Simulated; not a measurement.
**ZnPt$_{3}$, one cell by several methods**

```
Zn Pt
1.0
     3.89855    0.00000    0.00000
     0.00000    3.89855    0.00000
     0.00000    0.00000    3.89855
Zn Pt
1 3
Direct
  0.00000 0.00000 0.00000
  0.50000 0.50000 0.00000
  0.50000 0.00000 0.50000
  0.00000 0.50000 0.50000
```

Atom numbers follow the list: Zn1, Pt2, Pt3, Pt4.

The cell is the one relaxed in the Materials Project (mp-30856), not relaxed further here; entries there can be hypothetical.

Spin–orbit coupling is left out, though it moves levels of the heavy atoms by tenths of an eV or more.

All numbers are computed: DFT, r2SCAN, PAW with the program's default frozen-core files, scalar-relativistic; DFT, r2SCAN, all-electron LAPW, scalar-relativistic.

For PAW: a Γ-centred 9×9×9 k mesh, Fermi–Dirac smearing of 0.03 eV, cutoff 500 eV, no spin polarisation; the PAW files were made with PBE, and the program remakes their frozen cores for this functional. LAPW targets a basis error of 0.5 meV/atom. The runs share mesh, smearing and spin set-up. Plane-wave (PAW) pressures include the program's estimate of the Pulay term.

Stress and pressure are positive in compression.

Levels count from the Fermi level.

PAW results:

```csv
quantity,PAW
pressure (GPa),-0.65
highest filled level at X (eV),-0.711
lowest empty level at X (eV),0.814
highest filled level at R (eV),-0.076
lowest empty level at R (eV),0.313
```

Q: What does all-electron LAPW give for the same quantities?

A: 
| quantity | LAPW |
| --- | --- |
| pressure (GPa) | -0.62 |
| highest filled level at X (eV) | -0.709 |
| lowest empty level at X (eV) | 0.817 |
| highest filled level at R (eV) | -0.085 |
| lowest empty level at R (eV) | 0.316 |

Run times: of two timed runs behind this (inputs of 4 atoms), the shorter took 39 s of wall time and the longer 2.6 min, on one thread of Arm Neoverse V2. Launch command: `dft run input.yaml --threads 1 --pin off --max-ram 4096MiB --backend cpu --events-out ev --progress --plain --runs-dir out`. The hosts were shared with other jobs. The program was a development build.
